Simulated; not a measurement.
MnBr2:

```
Br Mn
1.0
     3.82000    0.00000    0.00000
    -1.91000    3.30822    0.00000
     0.00000    0.00000    6.19000
Br Mn
2 1
Cartesian
  1.9100 1.1027 4.6425
  0.0000 2.2055 1.5475
  0.0000 0.0000 0.0000
```

Base run:

* Program: an electronic-structure code
* Functional: PBE
* Potentials or basis: built-in PAW
* Cutoff: 420 eV (not typed: the program's choice for these potentials)
* k mesh: 8 × 8 × 5
* Occupations: fermi-dirac, width 0.05 eV
* Spin: collinear spin, ferromagnetic start
* Starting moments: [0.0, 0.0, 4.0] μB

Its results: band gap on the k mesh 1.43 eV, indirect (least direct gap 1.50 eV); pressure 1.2 GPa; net moment 5.00 μB per cell; site moments Br +0.11; Mn +4.42 μB; largest force 0.221 eV/Å.

After a change of settings the same cell gave: band gap on the k mesh 2.52 eV, indirect (least direct gap 2.60 eV); pressure 0.6 GPa; net moment 5.00 μB per cell; site moments Br +0.09; Mn +4.52 μB; largest force 0.236 eV/Å. Which change was it?
A. functional from PBE to LDA
B. functional from PBE to r2SCAN; cutoff from 420 eV (not typed: the program's choice for these potentials) to 500 eV (not typed: the program's choice for these potentials)
C. functional from PBE to PBEsol

B.

r2SCAN gives the wider gap, since meta-GGAs in the generalised Kohn-Sham scheme recover part of the derivative discontinuity.

Caveats: the cell's inner coordinates are idealised or old, which leaves forces on the atoms; this functional lacks dispersion, which binds the layers, so the pressure and a relaxed spacing across them are unreliable (some runs); the magnetic or orbital state may not be the lowest (some runs); the PAW data sets come from PBE, with cores solved anew for the run's functional, which leaves a small shift of forces and pressure (some runs).

Wall-clock times with 3 atoms in the input: PBE band structure, 14 s on 2 threads; PBEsol band structure, 15 s on 2 threads; LDA band structure, 23 s on one thread; r2SCAN band structure, 51 s on 2 threads. They ran on AMD EPYC 7R43 (Zen 3) or Intel Xeon at 2.3 GHz. Launch command of the longest: `dft run input.yaml --threads 2 --pin off --max-ram 5632MiB --backend cpu --events-out ev --progress --plain --runs-dir out`. The times give a sense of scale, and aren't a controlled comparison. The hosts were shared, so the times are rough. The program was a development build.
